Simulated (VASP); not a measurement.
# TiSi (Cmmm) in VASP: a series of runs

Runs on TiSi. Level: PBE. Tasks: single point.

Program: VASP 6.6.1. These are calculated values, not measurements. Logs are shortened: lines on timing, memory, paths and dates and some standing lists are left out, and cuts for length are marked.

**1. Starting point**

It takes space group Cmmm (No. 65, orthorhombic). The conventional cell has a = 3.632 Å, b = 4.235 Å, c = 3.804 Å, α = 90.00°, β = 90.00°, γ = 90.00°. Around Ti (site symmetry mmm) lie 8 Si at 2.63 to 2.85 Å and 4 Ti at 2.79 Å. Si (site symmetry mmm) is surrounded by 8 Ti at 2.63 to 2.85 Å and 4 Si at 2.79 Å.

The cell comes from a database or a generator and needn't be the stable form of this composition.

**2. Single point, PBE**

Input file INCAR:

```
ADDGRID = F ; ALGO = Normal
EDIFF = 1E-6 ; ENCUT = 520
GGA = PE ; ISIF = 2
ISMEAR = -1 ; LASPH = T
LCHARG = F ; LREAL = F
LWAVE = F ; NELM = 100
PREC = Accurate ; SIGMA = 0.15
```

Input file KPOINTS:

```
k-points
0
Gamma
  15 15 11
```

Input file POSCAR:

```
TiSi
1.0
    1.8161780000     -2.1176240000      0.0000000000
    1.8161780000      2.1176240000      0.0000000000
    0.0000000000      0.0000000000      3.8039340000
Ti Si
1 1
Direct
    0.5000000000      0.5000000000      0.0000000000
    0.0000000000      0.0000000000      0.5000000000
```

Potentials or basis: VASP PAW PBE potentials, release 64 (Ti_sv, Si).

Started as:

```sh
> cat potpaw_PBE.64/Ti_sv/POTCAR potpaw_PBE.64/Si/POTCAR > POTCAR
> mpirun -np 1 vasp_std > vasp.out
```

OUTCAR:

```text
EDIFF = 1E-6
   ENCUT = 520
   GGA = PE
   ISIF = 2
   ISMEAR = -1
   LASPH = T
   LREAL = F
   NELM = 100
   PREC = Accurate

 Found    384 irreducible k-points:

 Following reciprocal coordinates:
            Coordinates               Weight
  0.000000  0.000000  0.000000      1.000000
  0.066667 -0.000000  0.000000      4.000000
  0.133333 -0.000000  0.000000      4.000000
  0.200000 -0.000000  0.000000      4.000000
  0.266667 -0.000000  0.000000      4.000000
  0.333333 -0.000000  0.000000      4.000000
   k-points           NKPTS =    384   k-points in BZ     NKDIM =    384   number of bands    NBANDS=     12
   number of dos      NEDOS =    301   number of ions     NIONS =      2
   total plane-waves  NPLWV =  16128
   dimension x,y,z NGX =    24 NGY =   24 NGZ =   28
   dimension x,y,z NGXF=    48 NGYF=   48 NGZF=   56
   ions per type =               1   1
   NGX,Y,Z   is equivalent  to a cutoff of  14.30, 14.30, 12.24 a.u.
   NGXF,Y,Z  is equivalent  to a cutoff of  28.60, 28.60, 24.47 a.u.
 SYSTEM =  unknown system
   PREC   = accura    normal or accurate (medium, high low for compatibility)
   ISTART =      0    job   : 0-new  1-cont  2-samecut
   ICHARG =      2    charge: 1-file 2-atom 10-const
   ISPIN  =      1    spin polarized calculation?
   LNONCOLLINEAR =      F non collinear calculations
   LSORBIT =      F    spin-orbit coupling
   LASPH  =      T    aspherical Exc in radial PAW
   ENCUT  =  520.0 eV  38.22 Ry    6.18 a.u.   5.19  5.19  7.07*2*pi/ulx,y,z
   NELM   =    100;   NELMIN=  2; NELMDL= -5     # of ELM steps
   EDIFF  = 0.1E-05   stopping-criterion for ELM
   LREAL  =      F    real-space projection
[... 7 lines left out ...]
   TEBEG  =    0.0;   TEEND  =   0.0 temperature during run
   PSTRESS=    0.0 pullay stress
   NELECT =      16.0000    total number of electrons
   NUPDOWN=      -1.0000    fix difference up-down
   EMIN   =  10.00;   EMAX   =-10.00  energy-range for DOS
   EFERMI =   0.00;   METHOD = LEGACY
   ISMEAR =    -1;   SIGMA  =   0.15  broadening in eV -4-tet -1-fermi 0-gaus
   EFERMI_NEDOS =   21; number of points for ismear=-14 and -15
   IALGO  =     38    algorithm
   IMIX   =      4    mixing-type and parameters
     AMIX     =   0.40;   BMIX     =  1.00
     AMIX_MAG =   1.60;   BMIX_MAG =  1.00
  volume/ion in A,a.u.               =      14.63        98.73
  Fermi-wavevector in a.u.,A,eV,Ry     =   1.338725  2.529824 24.384157  1.792185
  Thomas-Fermi vector in A             =   2.467173
   LORBIT       =      0    0 simple, 1 ext, 2 COOP (PROOUT), +10 PAW based schemes
   GGA     = PE    functional components
[... 5 lines left out ...]
 non-spin polarized calculation
  energy-cutoff  :      520.00
  volume of cell :       29.26
 maximum number of plane-waves:       804
 NGX is ok and might be reduce to    24
   NGX = 11   NGY = 11   NGZ = 15

 number of electron      16.0000004 magnetization

 Free energy of the ion-electron system (eV)
  ---------------------------------------------------
  ext. energy  EPLUGINS =         0.00000000
  ---------------------------------------------------
  free energy    TOTEN  =       -14.36341379 eV

  energy without entropy =      -14.26855431  energy(sigma->0) =      -14.31598405

 E-fermi :  10.1218     XC(G=0): -11.7310

 val. band max:       10.1183290060   @ k =  -0.1333   0.1333   0.3636
 cond. band min:      10.1271461727   @ k =   0.0000   0.0000   0.2727
 fundamental gap:      0.0088171667
 Fermi energy:        10.1217949150

 k-point     1 :       0.0000    0.0000    0.0000
  band No.  band energies     occupation
      1     -46.5809      2.00000
      2     -22.9855      2.00000
      3     -22.5783      2.00000
      4     -22.4720      2.00000
      5      -1.6015      2.00000
      6       7.7266      2.00000
      7       8.4470      1.99997
      8       8.9941      1.99891
      9      11.7846      0.00003
     10      12.4606      0.00000
     11      13.0301      0.00000
     12      15.2890      0.00000

 k-point     2 :       0.0667   -0.0000    0.0000
  band No.  band energies     occupation
      1     -46.5779      2.00000
      2     -22.9824      2.00000
      3     -22.5904      2.00000
      4     -22.4829      2.00000
      5      -1.5121      2.00000
      6       7.7980      2.00000
      7       8.3843      1.99998
      8       8.9948      1.99891
      9      11.8686      0.00002
     10      12.4759      0.00000
     11      12.9196      0.00000
     12      14.7595      0.00000

 k-point     3 :       0.1333   -0.0000    0.0000
  band No.  band energies     occupation
      1     -46.5695      2.00000
      2     -22.9738      2.00000
      3     -22.6390      2.00000
      4     -22.4988      2.00000
      5      -1.2461      2.00000
      6       7.9864      2.00000
      7       8.2166      1.99999
      8       8.9366      1.99926
      9      12.0760      0.00000
     10      12.5530      0.00000
     11      12.6573      0.00000
     12      13.5813      0.00000

 k-point     4 :       0.2000   -0.0000    0.0000
  band No.  band energies     occupation
      1     -46.5570      2.00000
      2     -22.9610      2.00000
      3     -22.7290      2.00000
      4     -22.5030      2.00000
      5      -0.8094      2.00000
      6       7.9890      2.00000
      7       8.1314      2.00000
      8       8.7060      1.99984
      9      12.2567      0.00000
     10      12.3813      0.00000
     11      12.6897      0.00000
     12      12.8144      0.00000

 k-point     5 :       0.2667   -0.0000    0.0000
  band No.  band energies     occupation
      1     -46.5426      2.00000
      2     -22.9463      2.00000
      3     -22.8388      2.00000
      4     -22.4998      2.00000
      5      -0.2114      2.00000
      6       7.5129      2.00000
      7       7.7481      2.00000
      8       8.7720      1.99975
      9      12.0870      0.00000
     10      12.3413      0.00000
     11      12.5486      0.00000
     12      13.3025      0.00000

 k-point     6 :       0.3333   -0.0000    0.0000
  band No.  band energies     occupation
      1     -46.5289      2.00000
      2     -22.9447      2.00000
      3     -22.9322      2.00000
      4     -22.4944      2.00000
      5       0.5345      2.00000
      6       6.3570      2.00000
      7       7.5328      2.00000
      8       9.0156      1.99875
      9      11.8773      0.00002
     10      12.3930      0.00000
     11      12.9535      0.00000
     12      13.9275      0.00000

 [... further k-points ...]
[... 5 lines left out ...]
  --------------------------------------------------------------------------------------
  -------------------------------------------------------------------------------------
  Total        0.0627530     -0.0044202      0.0496609      0.0000000      0.0000000      0.0000000
  in kB        3.4361732     -0.2420385      2.7192862      0.0000000      0.0000000      0.0000000
  external PRESSURE =       1.9711403 kB  Pullay stress =       0.0000000 kB

 VOLUME and BASIS-vectors are now :
 -----------------------------------------------------------------------------
  energy-cutoff  :      520.00
  volume of cell :       29.26
      direct lattice vectors                 reciprocal lattice vectors
     1.816178000 -2.117624000  0.000000000     0.275303412 -0.236113682  0.000000000
     1.816178000  2.117624000  0.000000000     0.275303412  0.236113682  0.000000000
     0.000000000  0.000000000  3.803934000     0.000000000  0.000000000  0.262885739

 POSITION                                       TOTAL-FORCE (eV/Angst)
 -----------------------------------------------------------------------------------
      1.81618      0.00000      0.00000        -0.000000     -0.000000      0.000000
      0.00000      0.00000      1.90197         0.000000      0.000000      0.000000
 -----------------------------------------------------------------------------------
    total drift:                               -0.000000     -0.000000     -0.000000

  FREE ENERGIE OF THE ION-ELECTRON SYSTEM (eV)
  ---------------------------------------------------
  free  energy   TOTEN  =       -14.3634137921 eV

  energy  without entropy=      -14.2685543064  energy(sigma->0) =      -14.31598405
```

Run time: 38 s. Hardware: 1 thread of Intel Xeon 6975P-C (Granite Rapids), shared host; peak memory 0.27 GiB.

The run converged, but some of its settings lie outside the range that counts as converged, so its numbers aren't taken as properties of the crystal.

Results:

* Free energy: -14.3634 eV
* Pressure: 0.2 GPa
* Band gap on the k mesh: none (metal or under the smearing width)

**3. Single point, PBE**

INCAR is that of step 2.

KPOINTS is that of step 2.

Input file POSCAR:

```
TiSi
1.0
    1.8161780000     -2.1176240000      0.0000000000
    1.8161780000      2.1176240000      0.0000000000
    0.0000000000      0.0000000000      3.8039340000
Ti Si
1 1
Direct
    0.4834930000      0.4984350000      0.0139910000
   -0.0019200000      0.0131110000      0.5008130000
```

Potentials or basis: VASP PAW PBE potentials, release 64 (Ti_sv, Si).

Started as:

```sh
> cat potpaw_PBE.64/Ti_sv/POTCAR potpaw_PBE.64/Si/POTCAR > POTCAR
> mpirun -np 1 vasp_std > vasp.out
```

It took 2 min on 1 thread of Intel Xeon 6975P-C (Granite Rapids), shared host; peak memory 0.56 GiB.

These settings aren't checked as converged: the numbers below hold their error.

Results:

* Free energy: -14.3443 eV
* Pressure: 0.5 GPa
* Largest force: 0.531 eV/Å
* Band gap on the k mesh: none (metal or under the smearing width)

**4. Single point, PBE**

INCAR, as its differences from that of step 3:

```diff
@@ -6,2 +6,2 @@
 LWAVE = F ; NELM = 100
-PREC = Accurate ; SIGMA = 0.15
+PREC = Accurate ; SIGMA = 0.1
```

KPOINTS is that of step 3.

Input file POSCAR:

```
TiSi
1.0
    1.8161780000     -2.1176240000      0.0000000000
    1.8161780000      2.1176240000      0.0000000000
    0.0000000000      0.0000000000      3.8039340000
Ti Si
1 1
Direct
    0.5000000000      0.5000000000      0.0000000000
    0.0000000000      0.0000000000      0.5000000000
```

Started as:

```sh
> cat potpaw_PBE.64/Ti_sv/POTCAR potpaw_PBE.64/Si/POTCAR > POTCAR
> mpirun -np 1 vasp_std > vasp.out
```

It took 37 s on 1 thread of Intel Xeon 6975P-C (Granite Rapids), shared host; peak memory 0.26 GiB.

These settings aren't checked as converged: the numbers below hold their error.

What came out:

```
Free energy            : -14.3376 eV
Pressure               : 0.0 GPa
Band gap on the k mesh : none (metal or under the smearing width)
```

**5. For comparison**

An earlier run on the cell as given: functional PBEsol; potentials or basis VASP PAW PBE potentials, release 64 (Ti_sv, Si); cutoff 520 eV; k mesh 10 × 10 × 7; occupations fermi-dirac, width 0.05 eV; no spin polarisation.

- Pressure: -4.3 GPa
- Band gap on the k mesh: none (metal or under the smearing width)
